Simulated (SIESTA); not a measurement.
## ZrO2 under changes of volume

One of the cells (11.730 Å³/atom); the others are scaled copies at fixed shape and fractional positions:

```xyz
12
Lattice="5.1487 0.0000 0.0000 0.0000 5.2023 0.0000 -0.8478 0.0000 5.2552" Properties=species:S:1:pos:R:3 pbc="T T T"
Zr    0.8210    2.3946    3.7259
Zr    3.0560    4.9958    4.1568
Zr    3.4799    2.8077    1.5293
Zr    1.2449    0.2065    1.0983
O    -0.3601    0.8766    4.4474
O     4.2372    3.4777    3.4353
O     4.6611    4.3257    0.8077
O     0.0637    1.7246    1.8199
O     1.4816    3.8710    5.1459
O     2.3954    1.2699    2.7369
O     2.8193    1.3313    0.1093
O     1.9055    3.9324    2.5183
```

- Program: SIESTA 5.4.2
- Functional: AM05
- Potentials or basis: PseudoDojo 0.4 standard (PBEsol files)
- Basis: DZP (energy shift 0.003 Ry; two zetas on semicore shells)
- Grid cutoff: 800 Ry
- Energy shift: 0.003 Ry
- k mesh: 4 × 4 × 4
- Occupations: fermi-dirac, width 0.05 eV
- Spin: no spin polarisation

| volume (Å³/atom) | energy over the lowest point (meV/atom) | pressure (GPa) | gap on the mesh (eV) | largest force (eV/Å) |
| --- | --- | --- | --- | --- |
| 11.026 | 55.83 | 21.2 | 3.62 | 0.721 |
| 11.261 | 29.55 | 14.9 | 3.55 | 0.571 |
| 11.495 | 12.04 | 9.2 | 3.48 | 0.436 |
| 11.730 | ? | ? | ? | ? |
| 11.965 | 0.00 | -0.6 | 3.35 | 0.228 |
| 12.199 | 3.96 | -4.8 | 3.28 | 0.187 |
| 12.434 | 13.73 | -8.5 | 3.22 | 0.211 |

Problem. What does the run at 11.730 Å³/atom give?

Solution. Energy over the lowest point 2.45 meV/atom; pressure 4.0 GPa; gap on the mesh 3.41 eV; largest force 0.319 eV/Å.

Worked out: A Birch-Murnaghan fit of order 3 (a polynomial in V^(-2/3)) to the other rows has its minimum at 11.93 Å³/atom with B0 = V·E''(V) = 226 GPa and B' = 4.2 at fixed shape and positions, which overstates the stiffness. It gives 2.46 meV/atom at 11.730 Å³/atom, against the run's 2.45, and -dE/dV = 4.0 GPa, against 4.0. A straight line through the other rows of the gap, of slope -3.34 eV per unit of ln V, gives 3.41 eV, against the run's 3.41.

Energies are extrapolated to zero smearing.

Caveats: the potentials were made for another functional, which shifts forces and pressure; the basis of atomic orbitals isn't converged, which shifts pressures, moduli and gaps.

A mesh can miss the band edges. Spin-orbit coupling on Zr is left out.

Cost: 7 timed runs behind this (AM05 single point; inputs of 12 atoms) needed 2.9 to 3.4 min of wall time each (median 3 min), on one thread of Intel Xeon 6975P-C (Granite Rapids). Launch command of the longest: `siesta ZrO2.fdf > ZrO2.out 2>&1`. The hosts were shared with other jobs, which can slow a run.
